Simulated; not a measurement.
## Two states of CuWO4

```yaml
crystal:
  lattice:
    - [4.73637, 0.00000, 0.00000]
    - [0.72414, 5.83866, 0.00000]
    - [-0.20513, -0.11642, 4.91331]
  atoms:
    - { symbol: W, position: [0.02109, 0.17346, 0.25401] }
    - { symbol: W, position: [0.97891, 0.82654, 0.74599] }
    - { symbol: Cu, position: [0.49560, 0.65960, 0.24560] }
    - { symbol: Cu, position: [0.50440, 0.34040, 0.75440] }
    - { symbol: O, position: [0.25100, 0.35430, 0.42600] }
    - { symbol: O, position: [0.74900, 0.64570, 0.57400] }
    - { symbol: O, position: [0.21700, 0.88250, 0.43000] }
    - { symbol: O, position: [0.78300, 0.11750, 0.57000] }
    - { symbol: O, position: [0.73400, 0.38030, 0.09600] }
    - { symbol: O, position: [0.26600, 0.61970, 0.90400] }
    - { symbol: O, position: [0.78300, 0.90750, 0.05300] }
    - { symbol: O, position: [0.21700, 0.09250, 0.94700] }
```

Single point with PBE, with U = 3.69 eV and J = 0.66 eV on Cu d, U = 1.92 eV and J = 0.61 eV on W d (all-electron-ortho-atomic projectors). Cutoff 420 eV, PAW datasets, 4×3×4 Γ-centred k mesh, tetrahedron filling.

State A: Cu3 up, Cu4 up (collinear spin). State B: Cu3 up, Cu4 down (collinear spin).

Q: Which state is lower, and how do they differ?

A: State B is lower by 2.5 meV an atom at zero smearing.

| state | free energy (meV/atom) | largest moment in a small sphere (μB) | net moment (μB/cell) | gap on mesh (eV) | pressure (GPa) | largest force (eV/Å) |
| --- | --- | --- | --- | --- | --- | --- |
| A | 2.5 | 0.67 | 2.00 | 0.90 | 1.5 | 0.28 |
| B | 0.0 | 0.65 | 0.00 | 1.21 | 1.5 | 0.25 |

Origin: a database entry at a rescaled volume. Caveats: empty levels are not fully converged; an odd or shifted mesh can miss the band edges, so this level's true gap may be smaller; no spin-orbit coupling, which can shift this gap by tenths of an eV; forces and stress under tetrahedra may miss the slope of the energy.

Timing: of two timed runs behind this (inputs of 12 atoms), the shorter needed 36 s of wall time and the longer 74 s, on 2 threads (processor not recorded). The program was a development build.
